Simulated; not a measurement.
NaBi:

```xyz
2
Lattice="3.4052 0.0000 0.0000 0.0000 3.4052 0.0000 0.0000 0.0000 4.8671" Properties=species:S:1:pos:R:3 pbc="T T T"
Bi    0.0000    0.0000    0.0000
Na    1.7026    1.7026    2.4336
```

The cell is a database's computed one.

* Program: an electronic-structure code
* Task: relaxation of cell and atoms
* Functional: LDA
* Potentials or basis: built-in PAW
* Cutoff: 420 eV (not typed: the program's choice for these potentials)
* k mesh: 8 × 8 × 6
* Occupations: fermi-dirac, width 0.05 eV
* Spin: no spin polarisation

At the start: volume 28.22 Å³/atom.

Question: Where does the relaxation end?

Answer: It ends after 5 steps and the volume is 26.46 Å³/atom (-6.2 %); space group P4/mmm (No. 123, to 0.05 Å).

The path:
```tsv
step	energy change (eV)	largest force (eV/Å)	volume (Å³)
1	0.0000	0.0000	56.44
2	-0.0215	0.0000	53.75
3	-0.0232	0.0000	52.90
4	-0.0233	0.0000	52.93
5	-0.0229	0.0000	52.93
```

Final structure:
```yaml
crystal:
  lattice:
    - [3.34328, 0.00000, 0.00000]
    - [0.00000, 3.34328, 0.00000]
    - [0.00000, 0.00000, 4.73498]
  atoms:
    - { symbol: Bi, position: [0.00000, 0.00000, 0.00000] }
    - { symbol: Na, position: [0.50000, 0.50000, 0.50000] }
```

Caveat: the plane-wave basis is chosen anew once the cell has moved, so the energies of steps on either side of that aren't comparable; the PAW data sets come from PBE, with cores solved anew for the run's functional, which leaves a small shift of forces and pressure.

The LDA cell relaxation behind this (2 atoms in its input) needed 6.5 s on 2 threads of Arm Neoverse V1, with a peak memory of 0.35 GiB. Launch command: `dft run input.yaml --threads 2 --pin off --max-ram 5632MiB --backend cpu --events-out ev --progress --plain --runs-dir out`. The host was shared, and the program was a development build.
